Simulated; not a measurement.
**Nb2SnC: further runs on the relaxed cell**

An exercise on one series of results from a longer session: the logs are not shown, and one member is left open.

Method: DFT PBE, scalar-relativistic, plane waves, PAW.

**Starting point**

It takes space group P6_3/mmc (No. 194, hexagonal). The conventional cell has a = 3.267 Å, b = 3.267 Å, c = 13.891 Å, α = 90.00°, β = 90.00°, γ = 120.00°. Nb (site symmetry 3m) is surrounded by 3 C at 2.20 Å. Around Sn (site symmetry -6m2) lie 6 Nb at 3.00 Å and 6 Sn at 3.27 Å. C (site symmetry -3m) has 6 Nb at 2.20 Å as nearest neighbours.

As a file:

```
CELL_PARAMETERS angstrom
3.26749 0.00000 0.00000
-1.63375 2.82973 0.00000
0.00000 0.00000 13.89082
ATOMIC_POSITIONS crystal
Nb 0.33333 0.66667 0.08206
Nb 0.33333 0.66667 0.41794
Nb 0.66667 0.33333 0.58206
Nb 0.66667 0.33333 0.91794
Sn 0.33333 0.66667 0.75000
Sn 0.66667 0.33333 0.25000
C 0.00000 0.00000 0.00000
C 0.00000 0.00000 0.50000
```

It goes back to an entry of the Materials Project, which need not be the stable form.

This cell was relaxed beforehand with the same method: volume 16.05 Å³/atom, gap on the mesh none (metal).

Set-up of the first run:

Input file input.yaml:

```yaml
crystal:
  lattice:
    - [3.234485011, 0.0, 0.0]
    - [-1.6172425055, 2.8011461877, 0.0]
    - [0.0, 0.0, 13.7504947813]
  atoms:
    - { symbol: Nb, position: [0.3333333333, 0.6666666667, 0.0820571963] }
    - { symbol: Nb, position: [0.3333333333, 0.6666666667, 0.4179428037] }
    - { symbol: Nb, position: [0.6666666667, 0.3333333333, 0.5820571963] }
    - { symbol: Nb, position: [0.6666666667, 0.3333333333, 0.9179428037] }
    - { symbol: Sn, position: [0.3333333333, 0.6666666667, 0.75] }
    - { symbol: Sn, position: [0.6666666667, 0.3333333333, 0.25] }
    - { symbol: C, position: [0.0, 0.0, 0.0] }
    - { symbol: C, position: [0.0, 0.0, 0.5] }
basis:
  ecutwfc: 420
kpoints:
  mp_grid: { grid: [12, 12, 4] }
hamiltonian:
  xc: pbe
scf:
  occupations: { method: gaussian, width: 0.1 }
output:
  forces: true
  stress: true
  eigenvalues: true
relax:
  adjacent_minimum: "off"
  f_tol: 0.01
  max_steps: 30
  cell: { stress_tol: 0.1, fix: [volume] }
```

Run with:

```
dft run input.yaml --threads 2 --pin off --max-ram 5120MiB --backend cpu --events-out ev --progress --plain --runs-dir out
```

Among the steps run: The cell scaled to 0.97 of its volume; The cell scaled to 1.03 of its volume; Volume × 0.94; The cell scaled to 1.06 of its volume; Point at V/V0 = 0.91; The cell scaled to 1.10 of its volume; Point at V/V0 = 0.88.

One of the session's tables, all rows but one given; the rest of the session is left out.

It belongs to the step «Equation of state». 

```
volume (Å³/atom)  energy above the lowest point (meV/atom)  pressure (GPa)
          14.128                                     146.6           27.61
          14.610                                      77.3           18.81
          15.091                                      32.2           11.40
          15.573                                         ?               ?
          16.055                                       0.0            0.00
          16.536                                       6.7           -4.37
          17.018                                      25.4           -8.04
          17.660                                      64.4          -11.04
```

Estimate the missing values for volume (Å³/atom) = 15.573.

Worked estimate for «energy above the lowest point (meV/atom)». A straight line through the neighbours (15.091, 32.2) and (16.055, 0.0) gives 32.2 + (0.0 − 32.2) × (15.573 − 15.091) / (16.055 − 15.091) = 16.1; a parabola fitted to 4 rows on both sides gives 7.4.

As computed: energy above the lowest point (meV/atom): 7.6; pressure (GPa): 5.18. In «energy above the lowest point (meV/atom)» the line misses by +8.5 and the parabola by -0.2.

Wall time of the runs with 8 atoms in the input, where recorded: PBE fixed-volume relaxation (7 runs), 13 to 23 s each; PBE cell relaxation, 25 s. They ran on 2 threads of AMD EPYC 9R45 (Zen 5). The times give a sense of scale, and aren't a controlled comparison. The hosts were shared, and the program was a development build.
